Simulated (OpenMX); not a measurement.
# CdO under changes of volume

One of the cells (16.797 Å³/atom); the others are scaled copies at fixed shape and fractional positions:

```
Cd O
1.0
     3.66803    0.00000    0.00000
    -1.83401    3.17660    0.00000
     0.00000    0.00000    5.76643
Cd O
2 2
Direct
  0.33333 0.66667 0.99866
  0.66667 0.33333 0.49866
  0.33333 0.66667 0.38624
  0.66667 0.33333 0.88624
```

Measurements of this composition are mostly on another form, of space group No. 225.

```yaml
Program: OpenMX 3.8.5
Functional: PBE
Potentials_or_basis: OpenMX 2013 PBE set, Cd7.0-s3p2d2, O6.0-s2p2d1, fixed grid of 42 × 42 × 75 points
k_mesh: 9 × 9 × 5
Occupations: fermi-dirac, width 0.05 eV
Spin: no spin polarisation
```

| volume (Å³/atom) | energy over the lowest point (meV/atom) | largest force (eV/Å) |
| --- | --- | --- |
| 15.480 | 48.07 | 0.031 |
| 15.809 | ? | ? |
| 16.139 | 14.26 | 0.055 |
| 16.797 | 0.55 | 0.062 |
| 17.127 | 0.00 | 0.085 |
| 17.456 | 3.01 | 0.066 |

Question: What does the run at 15.809 Å³/atom give?

Answer: Energy over the lowest point 28.40 meV/atom; largest force 0.037 eV/Å.

Worked out: A Birch-Murnaghan fit of order 3 (a polynomial in V^(-2/3)) to the other rows has its minimum at 17.01 Å³/atom with B0 = V·E''(V) = 94 GPa and B' = 4.6 at fixed shape and positions, which overstates the stiffness. It gives 28.39 meV/atom at 15.809 Å³/atom, against the run's 28.40.

Energies are extrapolated to zero smearing.

Caveats: the basis of atomic orbitals isn't converged, which shifts pressures, moduli and gaps.

Timing: 6 timed runs behind this (PBE single point; inputs of 4 atoms) took 2.3 to 2.6 min of wall time each (median 2.4 min), on one thread of Arm Neoverse V1. Launch command: `openmx CdO.dat -nt 1 > CdO.std`. The hosts were shared, so the times are rough.
